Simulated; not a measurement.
Density of states of CaTl (Pm-3m, a = 3.900 Å, b = 3.900 Å, c = 3.900 Å, α = 90.00°, β = 90.00°, γ = 90.00°), in states per eV and primitive cell, averaged over bins of 0.4 eV. Theory: DFT PBE, scalar-relativistic, plane waves, PAW.

Plane waves to 420 eV, a k mesh through Γ of 12×12×12 on the computed 2-atom cell and Gaussian smearing (0.10 eV); no spin polarisation.

The cell is relaxed at this level. The states (both spins) are summed by tetrahedra on a 18×18×18 mesh at the self-consistent density. Energies are bin centres; the table starts no lower than −8 eV and ends at 6 eV, or lower where the solved bands end.

It is a metal at this level.

```tsv
E − E_F (eV)	total	Tl 6p	Tl 6s	Ca 4s
-7.85	0.25	0.01	0.14	0.10
-7.45	0.41	0.04	0.25	0.12
-7.05	0.61	0.07	0.42	0.12
-6.65	1.05	0.11	0.82	0.09
-6.25	1.11	0.14	0.91	0.03
-5.85	0.90	0.10	0.77	0.01
-5.45	0.39	0.05	0.33	0.00
-5.05	0.18	0.02	0.15	0.00
-4.65	0.07	0.01	0.06	0.00
-4.25	0.01	0.00	0.01	0.00
-3.85	0.00	0.00	0.00	0.00
-3.45	0.00	0.00	0.00	0.00
-3.05	0.17	0.12	0.00	0.03
-2.65	0.39	0.29	0.02	0.06
-2.25	0.59	0.44	0.03	0.08
-1.85	0.86	0.66	0.05	0.09
-1.45	1.55	1.24	0.08	0.11
-1.05	1.58	1.31	0.07	0.04
-0.65	1.18	0.95	0.07	0.02
-0.25	1.04	0.81	0.06	0.01
0.15	1.03	0.75	0.07	0.02
0.55	1.05	0.69	0.07	0.02
0.95	1.17	0.64	0.07	0.06
1.35	1.59	0.61	0.07	0.20
1.75	3.37	0.91	0.06	0.22
2.15	2.88	0.77	0.03	0.15
2.55	1.29	0.31	0.01	0.09
2.95	1.97	0.13	0.01	0.12
3.35	3.67	0.11	0.02	0.07
```

The columns after the total are the Löwdin projections on the occupied valence shells of the potentials. The rest of the total lies in shells that are empty in the free atom, which aren't projected, and between the atoms.

Spin-orbit coupling is left out, which matters for the bands of heavy elements.

Timing: 3 timed runs behind this needed 4 to 17 s of wall time each, on one thread of Arm Neoverse V2 (where recorded). Of these: PBE single point, 17 s. Launch command of the longest: `dft run input.yaml --threads 1 --pin off --max-ram 2560MiB --backend cpu --events-out ev --progress --plain --runs-dir out`. Some hosts were shared, and the program was a development build.
